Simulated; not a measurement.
## Sensitivity of the gradients in Li2S with potassium replacing Li to the input

Cell: a supercell of Li2S (antifluorite type, Fm-3m) built from an entry of the Crystallography Open Database (COD) (the entry's cell lengths or inner coordinates differ somewhat from later room-temperature determinations), with all atoms left at the host's positions.

```cif
data_structure
_symmetry_space_group_name_H-M 'P 1'
_symmetry_Int_Tables_number 1
_cell_length_a 8.0455
_cell_length_b 8.0455
_cell_length_c 8.0455
_cell_angle_alpha 60.000
_cell_angle_beta 60.000
_cell_angle_gamma 60.000
_cell_volume 368.25
loop_
_atom_site_label
_atom_site_type_symbol
_atom_site_fract_x
_atom_site_fract_y
_atom_site_fract_z
_atom_site_occupancy
K1 K 0.12500 0.12500 0.12500 1
Li2 Li 0.12500 0.12500 0.62500 1
Li3 Li 0.12500 0.62500 0.12500 1
Li4 Li 0.12500 0.62500 0.62500 1
Li5 Li 0.62500 0.12500 0.12500 1
Li6 Li 0.62500 0.12500 0.62500 1
Li7 Li 0.62500 0.62500 0.12500 1
Li8 Li 0.62500 0.62500 0.62500 1
Li9 Li 0.37500 0.37500 0.37500 1
Li10 Li 0.37500 0.37500 0.87500 1
Li11 Li 0.37500 0.87500 0.37500 1
Li12 Li 0.37500 0.87500 0.87500 1
Li13 Li 0.87500 0.37500 0.37500 1
Li14 Li 0.87500 0.37500 0.87500 1
Li15 Li 0.87500 0.87500 0.37500 1
Li16 Li 0.87500 0.87500 0.87500 1
S17 S 0.00000 0.00000 0.00000 1
S18 S 0.00000 0.00000 0.50000 1
S19 S 0.00000 0.50000 0.00000 1
S20 S 0.00000 0.50000 0.50000 1
S21 S 0.50000 0.00000 0.00000 1
S22 S 0.50000 0.00000 0.50000 1
S23 S 0.50000 0.50000 0.00000 1
S24 S 0.50000 0.50000 0.50000 1
```

Atom numbers follow the list; atoms alike are taken as one site, whose name carries the number of the first.

Reference run. Method: Kohn–Sham DFT, PBE, plane waves and PAW, scalar-relativistic, 420 eV cutoff, Γ-centred 3×3×3 k-points, Fermi–Dirac smearing 0.01 eV.

Problem. The input is changed as follows: `total_charge`: not typed → -1; `scf.algorithm`: not typed → density_mixing; `scf.n_extra_bands`: not typed → 32. What happens to V_zz (10²¹ V/m²) and η?

Solution. 

| site | atom | V_zz reference | η reference | V_zz changed | η changed |
| --- | --- | --- | --- | --- | --- |
| K | 1 | 0.00 | – | 0.00 | – |
| Li10 | 10 | 0.033 | 0.47 | 0.036 | 0.41 |
| S17 | 17 | -5.26 | 0.00 | -5.33 | 0.00 |
| S20 | 20 | 0.014 | 0.00 | -0.089 | 0.00 |

The largest change of V_zz is on S20, from 0.014 to -0.089. In per cent, |V_zz| changes by +1 on S (all sites that start above 2). Other sites with |V_zz| of 0.02 or less aren't listed. The changed cell holds a charge of -1 on a uniform background, so it isn't the same centre. It has an odd number of electrons and no spin polarisation, so the extra carrier is shared by both spins and spread out, where a real one carries spin and can localise. The gap no longer holds the Fermi energy in the changed run, so its gradients also hang on the k-mesh and the smearing. SCF iterations: 6 and 7.

On the reference run: The defect repeats with the cell of 24 atoms, so it feels its images: sites between two images don't show the values beside a lone defect, and zeros or small values of η there can come from the images' arrangement. The cell keeps the host's lattice, where the PBE pressure is 5 GPa. The neighbours have not yet relaxed around the defect (largest force 2.9 eV/Å), so a real crystal will differ.

Timing: of two timed runs behind this (inputs of 24 atoms), the shorter took 16 s of wall time and the longer 20 s, on one thread of Arm Neoverse V2. Launch command: `dft run input.yaml --threads 1 --pin off --max-ram 2560MiB --backend cpu --events-out ev --progress --plain --runs-dir out`. The machines were shared, so the times are rough. The program was a development build.
